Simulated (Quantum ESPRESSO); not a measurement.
Runs of Quantum ESPRESSO 7.5 on ZrS. It takes space group Fm-3m (No. 225, cubic). The conventional cell has a = 5.250 Å, b = 5.250 Å, c = 5.250 Å, α = 90.00°, β = 90.00°, γ = 90.00°. Around Zr (site symmetry m-3m) lie 6 S at 2.62 Å. Around S (site symmetry m-3m) lie 6 Zr at 2.62 Å. 

```tsv
task	level	potentials or basis	spin	U	cell	k mesh	cutoff (eV)	smearing	start of the occupations	hubbard projectors	mixing beta	q mesh	iterations	mesh quality	gap on the mesh (eV)	pressure (GPa)
Hubbard U by linear response	PBEsol+U	GBRV 1.5 PBEsol	off	Zr d U = 0.0001 eV	as given	8 × 8 × 8	612	cold 0.272 eV	default	atomic	0.3	2 × 2 × 2	-	not flagged	none	-6.6
Wannier functions	PBEsol	GBRV 1.5 PBEsol	off	-	as given	7 × 7 × 7	612	fermi-dirac 0.05 eV	-	-	0.5	-	0	coarse	none	-6.5
phonon dispersion	PBEsol	GBRV 1.5 PBEsol	off	-	relaxed	8 × 8 × 8	612	gaussian 0.272 eV	-	-	0.5	2 × 2 × 2	-	not flagged	none	0.0
Hubbard U by linear response	PBE+U	PseudoDojo 0.4.1 SR PBE standard	collinear, ferromagnetic start	Zr d U = 8 eV	volume scaled by 0.8	4 × 4 × 4	898	cold 0.272 eV	default	ortho-atomic	0.3	2 × 2 × 2	-	coarse	none	(a)
```

**Question.** Fill in the values left out.

**Answer.** (a) 59.8.

Caveats: some runs use coarse meshes; U without spin polarisation on a metal has little footing (some runs); the mesh is thin for the phonons of a metal (some runs); some modes are imaginary (some runs).

A k mesh can miss the band edges, and the runs leave out spin-orbit coupling on Zr.

A gap of «none» marks a metal or a gap under the smearing width.

Cost: 4 timed runs behind this took 2 to 41 min of wall time each, on one thread of Arm Neoverse V1 or Arm Neoverse V2. The hosts were shared with other jobs.
